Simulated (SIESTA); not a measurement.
## Ta2O5 under changes of volume

One of the cells (15.344 Å³/atom); the others are scaled copies at fixed shape and fractional positions:

```
Ta O
1.0
     3.40078    0.00000    0.00000
    -0.00806    3.86025    0.00000
    -0.69986   -0.10829    8.18171
Ta O
2 5
Direct
  0.51129 0.99623 0.53826
  0.90726 0.00856 0.98015
  0.58029 0.00034 0.77399
  0.98289 0.98619 0.43012
  0.47247 0.00858 0.10143
  0.49368 0.49348 0.54791
  0.99212 0.50661 0.95813
```

The cell comes from a database or a generator and needn't be the stable form of this composition.

- Program: SIESTA 5.4.2
- Functional: LDA
- Potentials or basis: PseudoDojo 0.4 standard (LDA files)
- Basis: DZP (energy shift 0.003 Ry; two zetas on semicore shells)
- Grid cutoff: 800 Ry
- Energy shift: 0.003 Ry
- k mesh: 6 × 5 × 3
- Occupations: fermi-dirac, width 0.05 eV
- Spin: no spin polarisation

```csv
volume (Å³/atom),energy over the lowest point (meV/atom),pressure (GPa),gap on the mesh (eV),largest force (eV/Å)
14.423,6.37,5.7,2.44,0.976
14.730,0.00,1.0,2.38,0.521
15.037,2.20,-3.2,2.32,0.321
15.344,12.07,-7.0,2.26,0.413
15.651,28.80,-10.4,2.21,0.722
15.958,51.70,-13.5,2.15,1.060
16.265,?,?,?,?
```

Q: What does the run at 16.265 Å³/atom give?

A: Energy over the lowest point 80.15 meV/atom; pressure -16.2 GPa; gap on the mesh 2.10 eV; largest force 1.377 eV/Å.

Worked out: A Birch-Murnaghan fit of order 3 (a polynomial in V^(-2/3)) to the other rows has its minimum at 14.80 Å³/atom with B0 = V·E''(V) = 210 GPa and B' = 4.3 at fixed shape and positions, which overstates the stiffness. It gives 80.11 meV/atom at 16.265 Å³/atom, against the run's 80.15, and -dE/dV = -16.2 GPa, against -16.2. A straight line through the other rows of the gap, of slope -2.85 eV per unit of ln V, extrapolates to 2.10 eV, against the run's 2.10.

Energies are extrapolated to zero smearing.

Caveats: short orbitals over semicore shells can move pressures by several GPa; spin-orbit coupling is left out, which moves the levels of the heavy elements; an odd mesh through Γ misses points on the zone boundary, where band edges often lie; the basis of atomic orbitals isn't converged, which shifts pressures, moduli and gaps; forces of over 1 eV/Å show positions far from the minimum, so gaps and moduli don't describe the material at rest (some runs).

Run times: 7 timed runs behind this (LDA single point; inputs of 7 atoms) needed 4.4 to 6.1 min of wall time each (median 5 min), on one thread of Intel Xeon at 2.5 GHz (Skylake/Cascade Lake). Launch command of the longest: `siesta < Ta2O5.fdf > Ta2O5.out 2>&1`. The hosts were shared with other jobs, which can slow a run.
